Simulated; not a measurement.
# AlPd5I2: relaxing cell and atoms

Wanted: the geometry at rest of AlPd5I2 (a database structure at a slightly changed volume), relaxing cell and atoms, and its electronic structure there.

Method: DFT, PBE, no spin polarisation, plane waves, PAW.

**What was measured.**

“Frustrated hopping from orbital decoration of a primitive two-dimensional lattice”, 2024, arxiv:2408.01512 reports, for a bulk crystal of AlPd5I2 at 101 K: lattice constant a 4.0342 ± 0.0001 Å.

How close the calculation comes is told below.

### 1 The system as given

The structure is tetragonal, space group I4/mmm (No. 139). Conventional cell: a = 4.021 Å, b = 4.021 Å, c = 19.407 Å, α = 90.00°, β = 90.00°, γ = 90.00°. Pd (site symmetry 4/mmm) is surrounded by 8 Pd at 2.65 Å and 4 Al at 2.84 Å. I (site symmetry 4mm) has 4 Pd at 2.71 Å as nearest neighbours. Pd (site symmetry 2mm) is surrounded by 6 Pd at 2.65 to 2.84 Å and 2 Al at 2.65 Å and 2 I at 2.71 Å. Al (site symmetry 4/mmm) has 12 Pd at 2.65 to 2.84 Å as nearest neighbours.

The coordinates stand in the input below.

It starts from an earlier solution of the starting cell (checkpoint.read).

### 2 The walk to rest

Contents of input.yaml:

```yaml
crystal:
  lattice:
    - [0.0, 4.020603, 0.0]
    - [4.020603, 0.0, 0.0]
    - [2.010301, 2.010301, -9.703722]
  atoms:
    - { symbol: Pd, position: [0.0, 0.0, 0.0] }
    - { symbol: I, position: [0.18277, 0.18277, 0.63446] }
    - { symbol: I, position: [0.81723, 0.81723, 0.36554] }
    - { symbol: Pd, position: [0.58894, 0.08894, 0.82212] }
    - { symbol: Pd, position: [0.08894, 0.58894, 0.82212] }
    - { symbol: Pd, position: [0.41106, 0.91106, 0.17788] }
    - { symbol: Pd, position: [0.91106, 0.41106, 0.17788] }
    - { symbol: Al, position: [0.5, 0.5, 0.0] }
  symmetry: { tolerance: 0.0003 }
kpoints:
  mp_grid: { grid: [6, 6, 6], shift: [0, 0, 0] }
magnetization:
  spin_polarized: false
scf:
  occupations: { method: fermi_dirac }
  lower_state_search: "off"
hamiltonian:
  pseudopotentials: { kind: paw }
  xc: pbe
basis:
  ecutwfc: 420
  fft_grid_basis: typed
relax:
  max_steps: 80
  cell: { p_target: 0.0 }
  f_tol: 0.03
output:
  forces: true
  stress: true
  eigenvalues: true
  bader: true
  populations: true
  elf: true
  write_potential: true
  volumetric_format: npy
  dos:
    e_range: [-12, 8]
    de: 0.05
    projected: { site_lists: { Al: [Al], I: [I], Pd: [Pd] } }
  write_density: true
checkpoint:
  read: saved_state
```

The run is started by

```sh
$ dft run input.yaml --threads 2 --pin off --max-ram 3584MiB --backend cpu --events-out ev --progress --plain --runs-dir out
```

Standard output, shortened:

```text
Warning: checkpoint.read: basis.xc_grid differs: saved 1, current 2 (points along each axis for each point of the dense box; where the key is left out runs that use forces, runs that use the stress, dielectric runs by a finite field, finite-displacement phonons, runs of [...]
Warning: RAYON_NUM_THREADS=2 ignored (pool sized by the plan → 2); use --threads N
[...]
Pseudopotentials: kind: paw
Pseudopotential: Pd, paw, valence charge 18, recommended cutoff 420 eV (normal), Pd.paw
Pseudopotential: I, paw, valence charge 17, recommended cutoff 420 eV (normal), I.paw
Pseudopotential: Al, paw, valence charge 3, recommended cutoff 420 eV (normal), Al.paw
Functional definition: PBE
[...]
Crystal: 8 atoms, lattice volume = 156.863 Å³
Basis set: ecut = 420 eV, 3109 PW (Γ), exchange–correlation on 54×54×144 points (8 copies of the dense FFT grid, shifted against one another)
Bands: 77, of which v1, the nominal top of the filled ones, is band 64 counted from 1 (63 counted from 0)
Symmetry: 16 space group operations
Space group: I4/mmm (ITA 139), of the structure as read, at distance tolerance 1.6e-3 Å
k-points: 30 of 216
[...]
SCF iter   1: F=—  HF=-50430.734231 eV  |F-HF|=—  |Δ(HF+E_count)|=         —  Δρ=1.93e-3  dr2=5.46e-3  ethr=4.61e-6  ⟨swp⟩=2.3  Hψ=12913  notcnv=0
[...]
relax step   1: F+E_penalty+E_count = -50430.73399514 eV  Δ(F+E_penalty+E_count) = +0.000e0 eV  max|allowed force component| = 5.321e-1 eV/Å  Δτ_max = 0.0000 Å  P = +7.097 GPa  Ω = 156.863 Å³  (6 SCF iters, dr2 threshold 1.00e-7 eV, accepted)
[...]
relax step   6: F+E_penalty+E_count = -50430.96861598 eV  Δ(F+E_penalty+E_count) = -3.292e-6 eV  max|allowed force component| = 2.470e-3 eV/Å  Δτ_max = 0.0019 Å  P = -0.001 GPa  Ω = 174.731 Å³  energy of the carried Pulay correction = -5.366e-3 eV  (6 SCF iters, dr2 threshold 1.38e-8 eV, accepted)
[...]
relax step   7: F+E_penalty+E_count = -50430.97454231 eV  Δ(F+E_penalty+E_count) = -5.926e-3 eV  max|allowed force component| = 2.805e-3 eV/Å  Δτ_max = 0.0000 Å  P = +0.032 GPa  Ω = 174.731 Å³  stress off target by 1.00e-1 GPa  SCF on the basis re-selected at this cell (its energy is not [...]
[...]
```

### 3 The output, continued

Output, continued:

```text
Crystal: 8 atoms, lattice volume = 175.478 Å³
Basis set: ecut = 420 eV, 3439 PW (Γ), exchange–correlation on 60×60×150 points (8 copies of the dense FFT grid, shifted against one another)
iter 1 solved again at ethr=5.81e-6 eV; its pass at ethr=3.10e-3 eV (dr2=7.38e-3 eV) is discarded
SCF iter   1: F=—  HF=-50430.975867 eV  |F-HF|=—  |Δ(HF+E_count)|=         —  Δρ=1.29e-3  dr2=7.37e-3  ethr=5.81e-6  ⟨swp⟩=2.3  Hψ=9944  notcnv=0
preconditioner: auto → LDOS  [metal: Δε(μ)=0.015 eV  Ē_g=8.356 eV  σ=0.100 eV  W_gap=0.04  n_scr=52 (ndim 8)  ℏωp=22.9 eV  f_vac=0.146  D(μ)=3.67/eV (n_scr^D=22)  β→1.0]
SCF iter   2: F=—  HF=-50430.976393 eV  |F-HF|=—  |Δ(HF+E_count)|=   5.27e-4  Δρ=1.37e-3  dr2=7.42e-3  ethr=5.80e-6  ⟨swp⟩=2.0  Hψ=3632  notcnv=0
SCF iter   3: F=—  HF=-50430.974907 eV  |F-HF|=—  |Δ(HF+E_count)|=   1.49e-3  Δρ=2.53e-4  dr2=9.67e-5  ethr=5.80e-6  ⟨swp⟩=2.0  Hψ=3094  notcnv=0
SCF iter   4: F=—  HF=-50430.974870 eV  |F-HF|=—  |Δ(HF+E_count)|=   3.71e-5  Δρ=1.16e-4  dr2=3.51e-5  ethr=7.61e-8  ⟨swp⟩=2.0  Hψ=3634  notcnv=0
SCF iter   5: F=—  HF=-50430.974865 eV  |F-HF|=—  |Δ(HF+E_count)|=   5.60e-6  Δρ=4.68e-5  dr2=6.52e-6  ethr=2.77e-8  ⟨swp⟩=2.2  Hψ=3483  notcnv=0
SCF iter   6: F=—  HF=-50430.974851 eV  |F-HF|=—  |Δ(HF+E_count)|=   1.36e-5  Δρ=1.05e-5  dr2=4.60e-7  ethr=5.14e-9  ⟨swp⟩=2.3  Hψ=2935  notcnv=0
SCF iter   7: F=—  HF=-50430.974851 eV  |F-HF|=—  |Δ(HF+E_count)|=   5.70e-8  Δρ=4.42e-6  dr2=3.08e-8  ethr=3.62e-10  ⟨swp⟩=2.1  Hψ=3138  notcnv=0
SCF iter   8: F=-50430.974851 eV  HF=-50430.974851 eV  |F-HF|=3.13e-10  |Δ(HF+E_count)|=  9.82e-10  Δρ=6.32e-7  dr2=7.13e-10  ethr=1.99e-11  ⟨swp⟩=10.0  Hψ=13951  notcnv=0
SCF 8 converged in 8 iterations: F = -50430.974851 eV  dr2 = 7.13e-10
relax step   8: F+E_penalty+E_count = -50430.97485082 eV  Δ(F+E_penalty+E_count) = -3.085e-4 eV  max|allowed force component| = 4.925e-3 eV/Å  Δτ_max = 0.0156 Å  P = +0.040 GPa  Ω = 175.478 Å³  energy of the carried Pulay correction = -2.145e-4 eV  (8 SCF iters, dr2 threshold 2.52e-8 eV, accepted)
[... 13 lines left out ...]
relax step   9: F+E_penalty+E_count = -50430.97482583 eV  Δ(F+E_penalty+E_count) = +2.500e-5 eV  max|allowed force component| = 3.201e-3 eV/Å  Δτ_max = 0.0180 Å  P = +0.020 GPa  Ω = 176.459 Å³  energy of the carried Pulay correction = -4.943e-4 eV  (8 SCF iters, dr2 threshold 9.25e-9 eV, accepted)
[... 13 lines left out ...]
relax step  10: F+E_penalty+E_count = -50430.97474318 eV  Δ(F+E_penalty+E_count) = +8.265e-5 eV  max|allowed force component| = 9.839e-4 eV/Å  Δτ_max = 0.0063 Å  P = -0.003 GPa  Ω = 176.852 Å³  energy of the carried Pulay correction = -6.057e-4 eV  (9 SCF iters, accepted)
[... 10 lines left out ...]
relax step  11: F+E_penalty+E_count = -50430.97531318 eV  Δ(F+E_penalty+E_count) = -5.700e-4 eV  max|allowed force component| = 1.030e-3 eV/Å  Δτ_max = 0.0000 Å  P = -0.008 GPa  Ω = 176.852 Å³  stress off target by 1.31e-2 GPa  SCF on the basis re-selected at this cell (its energy is not comparable with the rows above)  (7 SCF iters)
basis re-selected at this cell: Δ(F+E_penalty+E_count) = -5.700e-4 eV, ΔP = -0.005 GPa vs the last step (what re-selecting the basis moved, of the pressure what is left beyond the Pulay correction that the steps carried, after the strain that the cell walked since its last selection, with what the two solves' SCF thresholds leave and, on support functions, any second-order correction that the steps lacked; it is no measure of the basis error at this ecutwfc). This SCF's stress stands 1.31e-2 GPa from its target on what of the cell is left free (relax.cell.stress_tol is 5.00e-2 GPa) and its largest allowed force component is 1.03e-3 eV/Å (relax.f_tol is 3.00e-2 eV/Å): within both
SCF converged after 7 iterations
Free energy (F): -50430.975313 eV
Harris-Foulkes:  -50430.975313 eV  (|F-HF|=2.18e-11)
Internal energy: -50430.845421 eV  (E = F + TS)
E sigma→0 (E₀):  -50430.910367 eV
Entropy (-TS):   -0.129892 eV (-16.237 meV/atom)
Fermi energy:    11.855635 eV
--- Per-component energies (eV) ---
  E_band       = -1977.506321
  E_kinetic    = 2973.965001
  E_local      = -23199.329650  (includes V_loc(G=0)·N_el)
  E_nonlocal   = 916.265852
  E_hartree    = 10581.969249
  E_xc         = -1139.282364
  E_vxc        = -1344.437876  (∫ρ·V_xc dr)
  E_paw        = -28853.777893  (= ΣΔE_a)
  E_vpaw       = -2487.908869  (= ΣTr[D̂ρ^β])
  E_aug_tail   = 0.000953  (compensation charges beyond the density's cutoff)
  E_ewald      = -11710.656570
  E_smearing   = -0.129892  (= −TS)
  E_closure    = -0.000000  (closes the sum)
  Σ components = -50430.975313   (vs F -50430.975313, Δ=0.00e0)
--- Forces (eV/Å), atoms counted from 1 ---
  atom   1  Pd    -0.00000000     0.00000000     0.00000000
  atom   2  I     -0.00000000    -0.00000000    -0.00102990
  atom   3  I      0.00000000     0.00000000     0.00102990
  atom   4  Pd    -0.00000000    -0.00000000    -0.00026481
  atom   5  Pd    -0.00000000    -0.00000000    -0.00026481
  atom   6  Pd     0.00000000     0.00000000     0.00026481
  atom   7  Pd     0.00000000     0.00000000     0.00026481
  atom   8  Al    -0.00000000     0.00000000     0.00000000
  max |Σ_I F_I| component: 1.36e-20 eV/Å
--- Stress (GPa, compression-positive) ---
       -0.005106      -0.000000      -0.000000
       -0.000000      -0.005106      -0.000000
       -0.000000      -0.000000      -0.013146
  P = ⅓ Tr σ = -0.0078 GPa (-0.078 kbar)
--- Band table (eV; the first three rows and the last of 30) ---
  k-point 0: bands = ["-72.4195", "-72.1639", "-72.1619", "-72.1457", "-72.1455", "-38.2063", "-38.2063", "-38.1781", "-37.9753", "-37.9687", "-37.9687", "-37.9510", "-37.9450", "-37.9272", "-37.9272", "-37.9227", "-37.7974", "-37.7974", "-37.7966", "-37.7966", "-33.8814", "-33.8814", "-33.8618", "-33.8618", "-33.8616", "-33.8616", "-33.7984", "-33.7983", "-33.7962", "-33.7961", "-1.8328", "-1.6495", "4.2321", "5.9290", "6.4209", "7.3019", "7.3019", "7.4350", "7.5654", "7.5748", "7.5748", "7.6695", "7.9264", "8.0681", "9.0153", "9.0153", "9.2242", "9.4830", "9.4830", "9.6899", "9.8243", "9.9941", "9.9941", "10.2277", "10.5267", "10.7142", "10.8015", "10.8447", "10.8447", "11.0716", "11.6497", "11.6546", "12.0810", "12.0810", "12.2539", "14.6301", "14.8326", "14.8326", "16.0839", "16.9741", "17.5313", "17.6213", "17.8319", "17.8319", "18.5565", "19.8483", "20.0618"]
[... 3 lines left out ...]
--- Relaxed structure (9 steps of the walk, 9 accepted, 2 SCFs on fresh bases) ---
  F+E_penalty+E_count = -50430.97531318 eV   max|allowed force component| = 1.030e-3 eV/Å   (the final SCF, on the basis selected at the relaxed cell)
  cell:  # Å, volume = 176.8521 Å³
    - [-1.3615891469585843e-15, 4.091813548437108, -1.0541866173319872e-7]
    - [4.091813548437108, -1.3615891469308564e-15, -1.054186617321224e-7]
    - [2.0459065020861193, 2.0459065020861193, -10.562790071751154]
  atoms:
    - { symbol: Pd, position: [6.564164780903086e-20, 6.564170868583212e-20, -1.3128339338971803e-19] }
    - { symbol: I, position: [0.17215717384901474, 0.17215717384901474, 0.6556856523019705] }
    - { symbol: I, position: [0.8278428261509851, 0.8278428261509851, 0.3443143476980296] }
    - { symbol: Pd, position: [0.5834823293380121, 0.08348232933801242, 0.8330353413239752] }
    - { symbol: Pd, position: [0.08348232933801242, 0.5834823293380121, 0.8330353413239752] }
    - { symbol: Pd, position: [0.41651767066198725, 0.9165176706619874, 0.16696465867602495] }
    - { symbol: Pd, position: [0.9165176706619874, 0.41651767066198725, 0.16696465867602495] }
    - { symbol: Al, position: [0.49999999999999994, 0.49999999999999994, -1.3128183501829102e-19] }
--- Löwdin populations: 8 sites ---
  site symbol       q [e]
     0     Pd     17.3168
     1      I     17.3265
     2      I     17.3265
     3     Pd     17.3869
     4     Pd     17.3869
     5     Pd     17.3869
     6     Pd     17.3869
     7     Al      4.3761
  spilling = 0.008712 (of n_electrons = 127.000000)
--- Bader charges: 8 sites ---
  site symbol  charge [e]  shift [e]
     0     Pd     -0.2751     0.0008
     1      I     -0.0825     0.0012
     2      I     -0.0825     0.0012
     3     Pd     -0.3150     0.0005
     4     Pd     -0.3150     0.0005
     5     Pd     -0.3150     0.0005
     6     Pd     -0.3150     0.0005
     7     Al      1.6999     0.0010
  estimated error of the sums over rays = 6.1e-4 e
```

It took 1.8 min on 2 threads of Intel Xeon Platinum 8488C (Sapphire Rapids), shared host; peak memory 0.73 GiB.

Step by step:

```csv
step,energy from step 1 (eV/cell),largest force component (eV/Å),pressure (GPa),volume (Å³)
1,0.0000,0.5321,7.10,156.86
2,-0.1705,0.3932,-2.78,175.52
3,-0.2316,0.0184,-0.16,174.92
4,-0.2339,0.0162,0.06,174.54
5,-0.2346,0.0084,0.06,174.57
6,-0.2346,0.0025,0.00,174.73
7,-0.2405,0.0028,0.03,174.73
8,-0.2409,0.0049,0.04,175.48
9,-0.2408,0.0032,0.02,176.46
10,-0.2407,0.0010,0.00,176.85
11,-0.2413,0.0010,-0.01,176.85
```

Step 1 is the start. Steps 7, 11 repeat the geometry before on a plane-wave basis chosen anew for that cell, so the energy can jump there without any move; the table keeps such jumps.

| input's cell | before | after | change |
| --- | --- | --- | --- |
| a (Å) | 4.021 | 4.092 | +1.8 % |
| b (Å) | 4.021 | 4.092 | +1.8 % |
| c (Å) | 10.112 | 10.952 | +8.3 % |
| α (°) | 78.53 | 79.23 | +0.70° |
| β (°) | 78.53 | 79.23 | +0.70° |
| volume (Å³/atom) | 19.61 | 22.11 | +12.7 % |

The largest move, 0.22 Å, apart from the change of the cell, is shared by several atoms, I2 among them.

### 4 Total and projected density of states

States per cell by energy window, from dos.tsv and pdos.tsv (tetrahedra; eV from the Fermi level):

```csv
from,to,total,Al p,I p,Pd d
-8.0,-7.0,0.44,0.05,0.03,0.03
-7.0,-6.0,1.56,0.16,0.07,0.42
-6.0,-5.0,4.08,0.50,1.58,1.77
-5.0,-4.0,9.48,0.49,3.03,5.68
-4.0,-3.0,12.08,0.70,1.92,9.19
-3.0,-2.0,12.36,0.32,1.51,10.26
-2.0,-1.0,15.35,0.21,0.98,13.80
-1.0,0.0,7.68,0.11,1.50,5.57
0.0,1.0,2.52,0.49,0.57,1.30
1.0,2.0,2.68,1.03,0.32,0.88
2.0,3.0,1.57,0.48,0.11,0.24
3.0,4.0,2.23,0.32,0.10,0.16
4.0,5.0,3.12,0.16,0.06,0.09
```

### 5 Charges

By element, from the tables in the log (a charge is positive for electrons lost): Löwdin charges also hold the electrons that the projection spills.

| element | atoms | Bader charge (e) | Bader volume (Å³) | Löwdin charge (e) |
| --- | --- | --- | --- | --- |
| Pd | 5 | -0.31 to -0.28 | 15.9 to 18.6 | +0.61 to +0.68 |
| I | 2 | -0.08 | 39.4 | -0.33 |
| Al | 1 | +1.70 | 7.6 | -1.38 |

Löwdin charges rest on a small set of atomic orbitals that misses 0.9 % of the electrons, so they need not add up to the cell's charge and can differ from Bader's even in sign.

### 6 Real-space fields

Maps in the plane spanned by a and b at height 0.000 along c (axes of the input's cell), one cell: a runs left to right (12 points from zero), b bottom to top (12 points), 90° apart. Inside the augmentation spheres the fields are the smooth ones.

Valence density. Ten steps from '0' (0.06 e/Å³) to '9' (13.90 e/Å³), finer at the low end (step k begins (100^(k/10) - 1)/99 of the way up):
```
996311111369
764211111246
332111111123
111111111111
111110001111
111110001111
111110001111
111111111111
332111111123
764211111246
996311111369
997311111379
```

ELF. Ten even steps from '0' (0.03) to '9' (0.54):
```
799433333499
996345554369
443467776434
334674247643
335740004753
235720102753
335740004753
334674247643
443467776434
996345554369
799433333499
379433233497
```

Atoms within 0.2 Å of the plane, in fractions of a and b: Pd at (0.00, 0.00), Al at (0.50, 0.50).

Along short contacts, where the density is least:

```csv
contact,length (Å),minimum at (fraction),density (e/Å³),ELF
I2–Pd4,2.774,0.53,0.351,0.28
```

### 7 What came out

| quantity | value |
| --- | --- |
| moves | 8 |
| energy gained | 29.4 meV/atom |
| largest move | 0.22 Å (I) |
| space group (0.01 Å), before / after | I4/mmm / I4/mmm |
| cell | a = 4.092 Å, b = 4.092 Å, c = 10.952 Å, α = 79.23°, β = 79.23°, γ = 90.00° |
| volume | 22.11 Å³/atom (+12.7 %) |
| pressure at the end | -0.01 GPa |
| formation energy (elements from separate runs) | -0.42 eV/atom |
| character | metal |
| density of states, mean within 0.25 eV of the Fermi level | 4.5 per eV per cell |
| Bader charges | Pd -0.31 to -0.28, I -0.08, Al +1.70 e |

What this shows: The volume grew by 12.7 %, and the largest move of an atom is 0.22 Å apart from the change of the cell; the energy fell by 29.4 meV per atom. The run held to 16 symmetry operations, so a lower structure without them is not ruled out. By a distance rule the end structure falls into sheets, and the functional has no dispersion term: where only weak forces hold such sheets, the spacing at the end is too wide to trust. The cell is metallic; within 0.25 eV of the Fermi level the density of states averages 4.5 per eV per cell, mostly Pd d (67 %) and I p (29 %), but it varies sharply: 2.3 at the Fermi level itself, on this mesh. By Bader's partition Al gives up most (+1.70 e) and Pd takes most (-0.31 e). Against the elements' reference phases (Pd fcc, solid I2 (Cmce), Al fcc; separate runs with the same functional) the formation energy is -0.42 eV per atom, which says nothing yet of rival compounds.

A measured lattice constant a of AlPd5I2 is 4.0342 Å (101 K; “Frustrated hopping from orbital decoration of a primitive two-dimensional lattice”, 2024, arxiv:2408.01512); the calculated 4.092 Å misses it by +1.4 %. The calculation has no thermal expansion or zero-point motion, which count for tenths of a per cent.

Limits of this run: an odd count of electrons without spin polarisation forces a partly filled band.
